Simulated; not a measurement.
input.yaml

```yaml
crystal:
  lattice:
    - [0.0, 2.7419932417, 2.7419932417]
    - [2.7419932417, 0.0, 2.7419932417]
    - [2.7419932417, 2.7419932417, 0.0]
  atoms:
    - { symbol: Sc, position: [0.0, 0.0, 0.0] }
    - { symbol: As, position: [0.5, 0.5, 0.5] }
basis:
  ecutwfc: 420
kpoints:
  mp_grid: { grid: [14, 14, 14] }
  band_path:
    path:
      - [[0.0, 0.0, 0.0], [0.5, 0.0, 0.5], [0.625, 0.25, 0.625]]
      - [[0.375, 0.375, 0.75], [0.0, 0.0, 0.0], [0.5, 0.5, 0.5], [0.5, 0.25, 0.75], [0.5, 0.0, 0.5]]
    npoints: 14
hamiltonian:
  xc: pbe
scf:
  occupations: { method: gaussian, width: 0.1 }
  n_extra_bands: 6
output:
  forces: true
  stress: true
  eigenvalues: true
  populations: true
  dos: { projected: true, de: 0.02, nscf_kmesh: { grid: [21, 21, 21] } }
  bader: true
  write_density: true
  write_potential: true
  elf: true
  volumetric_format: npy
```

Command:
```bash
dft run input.yaml --threads 1 --pin off --max-ram 2560MiB --backend cpu --events-out ev --progress --plain --runs-dir out
```

These are results of an electronic-structure code, DFT PBE, scalar-relativistic, plane waves, PAW, not measurements.

Part of what the program printed, abridged:

```
scf.n_extra_bands = 6 over 13 filled bands (N_el = 26.0): the run solves 19 bands
Pseudopotentials: kind: paw
Pseudopotential: Sc, paw, valence charge 11, recommended cutoff 420 eV (normal)
Pseudopotential: As, paw, valence charge 15, recommended cutoff 420 eV (normal)
Functional definition: PBE
Crystal: 2 atoms, lattice volume = 41.232 Å³
Basis set: ecut = 420 eV, 821 PW (Γ), exchange–correlation on 54×54×54 points (8 copies of the dense FFT grid, shifted against one another)
Bands: 19, of which v1, the nominal top of the filled ones, is band 13 counted from 1 (12 counted from 0)
Symmetry: 48 space group operations
Space group: Fm-3m (ITA 225), of the structure as read, at distance tolerance 3.5e-5 Å
k-points: 104 of 2744
Initial density: superposition of atomic densities (neutral atoms: chi_scale 0, normalization atom), corrected by the library's trained network
Initial wavefunctions: pseudopotential atomic-orbital guess
Functional: x = pbe(κ = 0.804, μ = 0.21951497), c = pbe(β = 0.06672455)
SCF iter   1: F=—  HF=-6994.708696 eV  |F-HF|=—  |Δ(HF+E_count)|=         —  Δρ=7.23e-4  dr2=2.10e-4  ethr=1.77e-3  ⟨swp⟩=4.9  Hψ=8125  notcnv=0
SCF iter   2: F=—  HF=-6994.708238 eV  |F-HF|=—  |Δ(HF+E_count)|=   4.58e-4  Δρ=3.96e-4  dr2=2.87e-5  ethr=8.08e-7  ⟨swp⟩=2.0  Hψ=3516  notcnv=0
SCF iter   3: F=—  HF=-6994.708260 eV  |F-HF|=—  |Δ(HF+E_count)|=   2.26e-5  Δρ=1.97e-4  dr2=1.18e-5  ethr=1.11e-7  ⟨swp⟩=2.0  Hψ=2970  notcnv=0
SCF iter   4: F=—  HF=-6994.708267 eV  |F-HF|=—  |Δ(HF+E_count)|=   6.47e-6  Δρ=5.04e-5  dr2=1.33e-6  ethr=4.52e-8  ⟨swp⟩=2.0  Hψ=2264  notcnv=0
SCF iter   5: F=—  HF=-6994.708267 eV  |F-HF|=—  |Δ(HF+E_count)|=   1.47e-7  Δρ=1.65e-5  dr2=1.15e-7  ethr=5.13e-9  ⟨swp⟩=2.1  Hψ=2297  notcnv=0
SCF iter   6: F=-6994.708267 eV  HF=-6994.708267 eV  |F-HF|=3.45e-9  |Δ(HF+E_count)|=   5.35e-8  Δρ=3.19e-6  dr2=3.35e-9  ethr=3.85e-10  ⟨swp⟩=9.0  Hψ=9751  notcnv=0
SCF 1 converged in 6 iterations: F = -6994.708267 eV  dr2 = 3.35e-9
SCF converged after 6 iterations
Free energy (F): -6994.708267 eV
Harris-Foulkes:  -6994.708267 eV  (|F-HF|=3.45e-9)
Internal energy: -6994.706706 eV  (E = F + TS)
E sigma→0 (E₀):  -6994.707486 eV
Entropy (-TS):   -0.001561 eV (-0.780 meV/atom)
Fermi energy:    10.910899 eV
--- Per-component energies (eV) ---
  E_band       = -365.110444
  E_kinetic    = 366.342905
  E_local      = -2434.666522  (includes V_loc(G=0)·N_el)
  E_nonlocal   = -589.268456
  E_hartree    = 1193.503287
  E_xc         = -185.445156
  E_vxc        = -210.992077  (∫ρ·V_xc dr)
  E_paw        = -2790.339937  (= ΣΔE_a)
  E_vpaw       = 116.467703  (= ΣTr[D̂ρ^β])
  E_aug_tail   = 0.000018  (compensation charges beyond the density's cutoff)
  E_ewald      = -2554.832845
  E_smearing   = -0.001561  (= −TS)
--- Forces (eV/Å), atoms counted from 1 ---
  atom   1  Sc     0.00000000     0.00000000     0.00000000
  atom   2  As     0.00000000     0.00000000     0.00000000
--- Stress (GPa, compression-positive) ---
       -0.010006       0.000000       0.000000
        0.000000      -0.010006       0.000000
        0.000000       0.000000      -0.010006
  P = ⅓ Tr σ = -0.0100 GPa (-0.100 kbar)
--- Band table (eV; the first three rows and the last of 104) ---
  k-point 0: bands = ["-38.6760", "-23.6899", "-23.6899", "-23.6740", "-23.6740", "-23.6740", "-17.2718", "-17.2718", "-17.2718", "-0.6627", "11.8358", "11.8358", "11.8358", "11.9318", "11.9318", "11.9318", "12.3422", "12.3422", "15.8065"]
  k-point 1: bands = ["-38.6757", "-23.6901", "-23.6901", "-23.6740", "-23.6739", "-23.6739", "-17.2763", "-17.2719", "-17.2719", "-0.6026", "11.0348", "11.2573", "11.2573", "12.0469", "12.0469", "12.3526", "12.9250", "12.9250", "16.1886"]
  k-point 2: bands = ["-38.6747", "-23.6904", "-23.6904", "-23.6739", "-23.6737", "-23.6737", "-17.2890", "-17.2723", "-17.2723", "-0.4268", "9.9592", "10.6070", "10.6070", "12.2059", "12.2059", "12.5676", "13.7626", "13.7626", "16.9795"]
  k-point 103: bands = ["-38.6669", "-23.6908", "-23.6889", "-23.6735", "-23.6727", "-23.6711", "-17.3293", "-17.3194", "-17.3005", "1.0386", "7.7539", "8.1619", "8.5684", "12.8081", "13.3749", "13.6769", "13.8190", "14.1722", "18.8057"]
--- Löwdin populations: 2 sites ---
  site symbol q [e]
     0     Sc     10.2765
     1     As     15.6630
  spilling = 0.002329 (of n_electrons = 26.000000)
--- Bader charges: 2 sites ---
  site symbol charge [e]  shift [e]
     0     Sc      1.5770     0.0001
     1     As     -1.5770     0.0001
  estimated error of the sums over rays = 3.7e-4 e
```

The calculation finished and met its thresholds.

Time: 19 s on 1 thread of AMD EPYC 7B13 (Zen 3) (shared host), peak memory 0.47 GiB.